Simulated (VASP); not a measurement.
# GaS in VASP: further runs, part 3 of 3

VASP 6.6.1. The steps go on from the part before.

## 4. Relaxation of cell and atoms, LDA

INCAR reads:

```
SYSTEM = GaS
  PREC = Accurate
  ENCUT = 600
  EDIFF = 1E-6
  ISMEAR = 0
  SIGMA = 0.03
  LREAL = .FALSE.
  LASPH = .TRUE.
  NELM = 80
  ALGO = Normal
  ISIF = 3
  LWAVE = .FALSE.
  LCHARG = .FALSE.
  GGA = CA
  IBRION = 2
  NSW = 90
  EDIFFG = -0.01
  LATTICE_CONSTRAINTS = .TRUE. .TRUE. .FALSE.
```

KPOINTS reads:

```
regular mesh
0
G
  12 12 1
  0 0 0
```

POSCAR reads:

```
GaS
1.0
    3.5850000000      0.0000000000      0.0000000000
   -1.7925000000      3.1047010700      0.0000000000
    0.0000000000      0.0000000000     22.6500000000
S Ga
2 2
Direct
    0.3333333300      0.6666666700      0.3973509900
    0.3333333300      0.6666666700      0.6026490100
    0.6666666700      0.3333333300      0.4452538600
    0.6666666700      0.3333333300      0.5547461400
```

Potentials or basis: VASP PAW LDA potentials, release 64 (S, Ga_d).

Launch:

```
> cat potpaw_LDA.64/S/POTCAR potpaw_LDA.64/Ga_d/POTCAR > POTCAR
> mpirun -np 1 vasp_std > vasp.out
```

OUTCAR:

```text
SYSTEM = GaS
   PREC = Accurate
   ENCUT = 600
   EDIFF = 1E-6
   ISMEAR = 0
   LREAL = .FALSE.
   LASPH = .TRUE.
   NELM = 80
   ISIF = 3
   GGA = CA
   IBRION = 2
   NSW = 90
   EDIFFG = -0.01

 ion  position               nearest neighbor table
   1  0.333  0.667  0.397-   3 2.34   3 2.34   3 2.34
   2  0.333  0.667  0.603-   4 2.34   4 2.34   4 2.34
   3  0.667  0.333  0.445-   1 2.34   1 2.34   1 2.34   4 2.48
   4  0.667  0.333  0.555-   2 2.34   2 2.34   2 2.34   3 2.48

  LATTYP: Found a hexagonal cell.
 ALAT       =     3.5850000000
 C/A-ratio  =     6.3179916318

  Lattice vectors:

 A1 = (   3.5850000000,   0.0000000000,   0.0000000000)
 A2 = (  -1.7925000000,   3.1047010700,   0.0000000000)
 A3 = (   0.0000000000,   0.0000000000,  22.6500000000)

Analysis of symmetry for initial positions (statically):
=====================================================================
 Subroutine PRICEL returns:
 Original cell was already a primitive cell.

 Routine SETGRP: Setting up the symmetry group for a
 hexagonal supercell.

 Subroutine GETGRP returns: Found 12 space group operations
 (whereof 12 operations were pure point group operations)
 out of a pool of 24 trial point group operations.

The static configuration has the point symmetry D_3h.

Analysis of symmetry for dynamics (positions and initial velocities):
=====================================================================
 Subroutine PRICEL returns:
 Original cell was already a primitive cell.

 Routine SETGRP: Setting up the symmetry group for a
 hexagonal supercell.

 Subroutine GETGRP returns: Found 12 space group operations
 (whereof 12 operations were pure point group operations)
 out of a pool of 24 trial point group operations.

The dynamic configuration has the point symmetry D_3h.

 Subroutine INISYM returns: Found 12 space group operations
 (whereof 12 operations are pure point group operations),
 and found     1 'primitive' translations

----------------------------------------------------------------------------------------

                                     Primitive cell

  volume of cell :     252.1025

  direct lattice vectors                    reciprocal lattice vectors
     3.585000000  0.000000000  0.000000000     0.278940028  0.161046100  0.000000000
    -1.792500000  3.104701070  0.000000000     0.000000000  0.322092201  0.000000000
     0.000000000  0.000000000 22.650000000     0.000000000  0.000000000  0.044150110

  length of vectors
     3.585000000  3.584999998 22.650000000     0.322092200  0.322092201  0.044150110

  position of ions in fractional coordinates (direct lattice)
     0.333333330  0.666666670  0.397350990
     0.333333330  0.666666670  0.602649010
     0.666666670  0.333333330  0.445253860
     0.666666670  0.333333330  0.554746140

  ion indices of the primitive-cell ions
   primitive index   ion index
                 1           1
                 2           2
                 3           3
                 4           4

----------------------------------------------------------------------------------------

[... 26 lines left out ...]
  0.000000  0.000000  0.000000      1.000000
  0.083333  0.000000  0.000000      6.000000
  0.166667  0.000000  0.000000      6.000000
  0.250000  0.000000  0.000000      6.000000
  0.333333  0.000000  0.000000      6.000000
  0.416667  0.000000  0.000000      6.000000
[... 11 lines left out ...]
  0.333333  0.250000  0.000000     12.000000
  0.333333  0.333333  0.000000      2.000000
   k-points           NKPTS =     19   k-points in BZ     NKDIM =     19   number of bands    NBANDS=     23
   number of dos      NEDOS =    301   number of ions     NIONS =      4
   total plane-waves  NPLWV = 172800
   dimension x,y,z NGX =    30 NGY =   30 NGZ =  192
   dimension x,y,z NGXF=    60 NGYF=   60 NGZF=  384
   ions per type =               2   2
   NGX,Y,Z   is equivalent  to a cutoff of  13.91, 13.91, 14.09 a.u.
   NGXF,Y,Z  is equivalent  to a cutoff of  27.82, 27.82, 28.18 a.u.
 SYSTEM =  GaS
   PREC   = accura    normal or accurate (medium, high low for compatibility)
   ISTART =      0    job   : 0-new  1-cont  2-samecut
   ICHARG =      2    charge: 1-file 2-atom 10-const
   ISPIN  =      1    spin polarized calculation?
   LNONCOLLINEAR =      F non collinear calculations
   LSORBIT =      F    spin-orbit coupling
   LASPH  =      T    aspherical Exc in radial PAW
   ENCUT  =  600.0 eV  44.10 Ry    6.64 a.u.   7.16  7.16 45.24*2*pi/ulx,y,z
   NELM   =     80;   NELMIN=  2; NELMDL= -5     # of ELM steps
   EDIFF  = 0.1E-05   stopping-criterion for ELM
   LREAL  =      F    real-space projection
   EDIFFG = -.1E-01   stopping-criterion for IOM
   NSW    =     90    number of steps for IOM
   IBRION =      2    ionic relax: 0-MD 1-quasi-New 2-CG
   NFREE  =      1    steps in history (QN), initial steepest desc. (CG)
   ISIF   =      3    stress and relaxation
   ISYM   =      2    0-nonsym 1-usesym 2-fastsym
   POTIM  = 0.5000    time-step for ionic-motion
   TEBEG  =    0.0;   TEEND  =   0.0 temperature during run
   PSTRESS=    0.0 pullay stress
   NELECT =      38.0000    total number of electrons
   NUPDOWN=      -1.0000    fix difference up-down
   EMIN   =  10.00;   EMAX   =-10.00  energy-range for DOS
   EFERMI =   0.00;   METHOD = LEGACY
   ISMEAR =     0;   SIGMA  =   0.03  broadening in eV -4-tet -1-fermi 0-gaus
   EFERMI_NEDOS =   21; number of points for ismear=-14 and -15
   IALGO  =     38    algorithm
   IMIX   =      4    mixing-type and parameters
     AMIX     =   0.40;   BMIX     =  1.00
     AMIX_MAG =   1.60;   BMIX_MAG =  1.00
  volume/ion in A,a.u.               =      63.03       425.32
  Fermi-wavevector in a.u.,A,eV,Ry     =   0.871252  1.646427 10.327904  0.759080
  Thomas-Fermi vector in A             =   1.990333
   LORBIT       =      0    0 simple, 1 ext, 2 COOP (PROOUT), +10 PAW based schemes
   GGA     = CA    functional components
   LHFCALC =     F    Hartree Fock is set to
   AEXX    =    0.0000 exact exchange contribution
   IVDW    =     0    specifies the selected vdW correction
   LEPSILON=     F    determine dielectric tensor
   LRPA    =     F    only Hartree local field effects (RPA)
 conjugate gradient relaxation of ions
 non-spin polarized calculation
 Gauss-broadening in eV      SIGMA  =   0.03
  energy-cutoff  :      600.00
  volume of cell :      252.10
 maximum number of plane-waves:      8469
 NGX is ok and might be reduce to    30
   NGX = 15   NGY = 15   NGZ = 91

--------------------------------------- Ionic step        1  -------------------------------------------

 number of electron      37.9999997 magnetization

 Free energy of the ion-electron system (eV)
  ---------------------------------------------------
  ext. energy  EPLUGINS =         0.00000000
  ---------------------------------------------------
  free energy    TOTEN  =       -19.04783604 eV

  energy without entropy =      -19.04783604  energy(sigma->0) =      -19.04783604

------------------------ aborting loop because EDIFF is reached ----------------------------------------

  FORCE on cell =-STRESS in cart. coord.  units (eV):
  Direction    XX          YY          ZZ          XY          YZ          ZX
  --------------------------------------------------------------------------------------
  -------------------------------------------------------------------------------------
  Total       -1.5978242     -1.5978242     -1.7233928      0.0000000     -0.0000000      0.0000000
  in kB      -10.1545908    -10.1545908    -10.9526121      0.0000000     -0.0000000      0.0000000
  external PRESSURE =     -10.4205979 kB  Pullay stress =       0.0000000 kB
[... 95 lines left out ...]
  FREE ENERGIE OF THE ION-ELECTRON SYSTEM (eV)
  ---------------------------------------------------
  free  energy   TOTEN  =       -19.0793090230 eV

  energy  without entropy=      -19.0793090230  energy(sigma->0) =      -19.07930902

[... ionic steps 4 to 9 ...]

--------------------------------------- Ionic step       10  -------------------------------------------

 number of electron      38.0000016 magnetization

------------------------ aborting loop because EDIFF is reached ----------------------------------------
[... 71 lines left out ...]
--------------------------------------- Ionic step       12  -------------------------------------------

 number of electron      38.0000016 magnetization

 Free energy of the ion-electron system (eV)
  ---------------------------------------------------
  ext. energy  EPLUGINS =         0.00000000
  ---------------------------------------------------
  free energy    TOTEN  =       -19.09007875 eV

  energy without entropy =      -19.09007875  energy(sigma->0) =      -19.09007875

 E-fermi :  -2.9291     XC(G=0):  -3.8186

 val. band max:       -3.1128421100   @ k =   0.1667   0.0000   0.0000
 cond. band min:      -0.6199829208   @ k =   0.5000   0.0000   0.0000
 fundamental gap:      2.4928591891
 Fermi energy:        -2.9291326493

 k-point     1 :       0.0000    0.0000    0.0000
  band No.  band energies     occupation
      1     -17.5063      2.00000
      2     -17.3590      2.00000
      3     -17.3590      2.00000
      4     -17.2953      2.00000
      5     -17.2953      2.00000
      6     -17.2652      2.00000
[... 514 lines left out ...]
  FREE ENERGIE OF THE ION-ELECTRON SYSTEM (eV)
  ---------------------------------------------------
  free  energy   TOTEN  =       -19.0900787523 eV

  energy  without entropy=      -19.0900787523  energy(sigma->0) =      -19.09007875

 reached required accuracy - stopping structural energy minimisation
```

It took 14 min on 1 thread of Intel Xeon Platinum 8259CL at 2.50GHz (Skylake/Cascade Lake), shared host; peak memory 0.41 GiB.

Results:

| Quantity | Value |
| --- | --- |
| Free energy | -19.0901 eV |
| Relaxed volume | 61.13 Å³/atom |
| Relaxed cell | a = 3.531 Å, b = 3.531 Å, c = 22.650 Å, α = 90.00°, β = 90.00°, γ = 120.00° |
| Space group after relaxing (to 0.05 Å) | P-6m2 (No. 187) |
| Energy gained by relaxing | 10.6 meV/atom |
| Ionic steps | 12 |
| Band gap on the k mesh | 2.49 eV, indirect (least direct gap 2.92 eV) |

The path:
```csv
step,energy change (eV),largest force (eV/Å),pressure (GPa),volume (Å³)
1,0.0000,0.2763,-1.04,252.10
2,-0.0304,0.4193,0.06,242.48
3,-0.0315,0.3796,-0.14,243.88
4,-0.0390,0.1096,-0.08,242.93
5,-0.0390,0.1170,-0.08,242.87
6,-0.0403,0.0924,-0.07,243.28
7,-0.0422,0.0200,-0.04,244.49
8,-0.0422,0.0208,-0.03,244.57
9,-0.0422,0.0219,-0.02,244.64
10,-0.0422,0.0196,-0.01,244.61
11,-0.0422,0.0300,0.03,244.39
12,-0.0422,0.0006,-0.01,244.51
```

Final structure:
```yaml
crystal:
  lattice:
    - [3.53063, 0.00000, 0.00000]
    - [-1.76531, 3.05761, 0.00000]
    - [0.00000, 0.00000, 22.65000]
  atoms:
    - { symbol: S, position: [0.33333, 0.66667, 0.39903] }
    - { symbol: S, position: [0.33333, 0.66667, 0.60097] }
    - { symbol: Ga, position: [0.66667, 0.33333, 0.44680] }
    - { symbol: Ga, position: [0.66667, 0.33333, 0.55320] }
```

LDA usually gives volumes a few per cent too small. Zero-point motion and thermal expansion aren't in these numbers.

## 5. Relaxation of cell and atoms, LDA

This run uses another cell than the first one, of 61.13 Å³/atom, 0.970 times its volume.

INCAR: that of step 4 with these lines changed.

```diff
@@ -3,3 +3,3 @@
   ENCUT = 600
-  EDIFF = 1E-6
+  EDIFF = 1E-7
   ISMEAR = 0
@@ -16,3 +16,3 @@
   NSW = 90
-  EDIFFG = -0.01
+  EDIFFG = -0.005
   LATTICE_CONSTRAINTS = .TRUE. .TRUE. .FALSE.
```

KPOINTS is that of step 4.

POSCAR reads:

```
GaS                                     
1.0
    3.5306258602     -0.0000000000      0.0000000000
   -1.7653129301      3.0576116837      0.0000000000
    0.0000000000      0.0000000000     22.6500000000
  S               Ga            
     2     2
Direct
     0.3333333300000021    0.6666666699999979    0.3990328227620148
     0.3333333300000021    0.6666666699999979    0.6009671772379851
     0.6666666699999979    0.3333333300000021    0.4467968224419648
     0.6666666699999979    0.3333333300000021    0.5532031775580352
```

Launch:

```
> cat potpaw_LDA.64/S/POTCAR potpaw_LDA.64/Ga_d/POTCAR > POTCAR
> mpirun -np 1 vasp_std > vasp.out
```

Run time: 3 min. Hardware: 1 thread of Intel Xeon Platinum 8259CL at 2.50GHz (Skylake/Cascade Lake), shared host; peak memory 0.36 GiB.

It converged, with:

* Free energy: -19.0896 eV
* Band gap on the k mesh: 2.49 eV, indirect (least direct gap 2.92 eV)

Final structure:
```cif
data_structure
_symmetry_space_group_name_H-M 'P 1'
_symmetry_Int_Tables_number 1
_cell_length_a 3.5306
_cell_length_b 3.5306
_cell_length_c 22.6500
_cell_angle_alpha 90.000
_cell_angle_beta 90.000
_cell_angle_gamma 120.000
_cell_volume 244.51
loop_
_atom_site_label
_atom_site_type_symbol
_atom_site_fract_x
_atom_site_fract_y
_atom_site_fract_z
_atom_site_occupancy
S1 S 0.33333 0.66667 0.39903 1
S2 S 0.33333 0.66667 0.60097 1
Ga1 Ga 0.66667 0.33333 0.44680 1
Ga2 Ga 0.66667 0.33333 0.55320 1
```

Levels at points of the mesh, in eV from the valence-band top:
```
           k point  band 15  band 16  band 17  band 18  band 19  band 20  band 21  band 22  band 23
(0.00, 0.00, 0.00)    -0.75    -0.75    -0.64    -0.64    -0.13     2.79     3.77     5.45     5.45
(0.50, 0.00, 0.00)    -3.17    -2.16    -1.92    -1.87    -1.27     2.49     2.83     4.53     4.82
```

Caveat: the relaxation stopped at its first step, so nothing moved.
